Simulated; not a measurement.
# RuAs₂ under pressure: fit and missing row

RuAs₂, Pnnm, a = 5.392 Å, b = 6.127 Å, c = 2.950 Å. The structure is a COD entry; whether it is the stable form wasn't checked. The program: LDA, PAW, 420 eV, Γ-centred 8×6×12 mesh on 6 atoms, Gaussian smearing 0.02 eV; no spin polarisation. Cell and atoms are relaxed at each pressure, and no other structure is tried, so the rows at high pressure may lie past a change of phase.

```
V (Å³/atom) P (GPa)
     13.863    40.01
          ?    20.00
     15.439    10.00
     15.817     4.96
     16.064     2.01
     16.245    -0.01
     16.438    -2.01
```

Problem. Take V0 = 16.245 Å³/atom, count pressures from its P0 = -0.01 GPa, fit the third-order Birch–Murnaghan form to the other rows, and predict the missing volume.

Solution. With the Eulerian strain f = ½[(V0/V)^(2/3) − 1] and y = (P − P0)/[3f(1 + 2f)^(5/2)], the form is the line y = B0 + 1.5 B0 (B0′ − 4) f. Rows (f, y): 0.05575, 183.7; 0.01725, 177.7; 0.00898, 176.5; 0.00375, 176.2; -0.00392, 173.4. Means f = 0.01636, y = 177.50; Σ(Δf)² = 0.002177, ΣΔfΔy = 0.3513; the slope is their ratio. y = 174.9 + 161.4 f GPa, so B0 = 174.9 GPa and B0′ = 4 + 2 × (161.4)/(3 × 174.9) = 4.62. P = 20.00 GPa is met at f = 0.03176 (y = 180.03), so V = V0 (1 + 2f)^(−3/2) = 14.811 Å³/atom. The run gave 14.812 Å³/atom, so the fit is 0.001 Å³/atom too low, within twice the rms miss on the fitted rows (0.0009 Å³/atom).

Cost: 13 of the runs behind this (inputs of 6 atoms) needed 83 s to 4.5 min of wall time each (median 2.9 min), on one thread of Arm Neoverse V1. For example: LDA cell relaxation, 4.5 min. Launch command: `dft run input.yaml --threads 1 --pin off --max-ram 2560MiB --backend cpu --events-out ev --progress --plain --runs-dir out`. The hosts were shared, so the times are rough. The program was a development build.
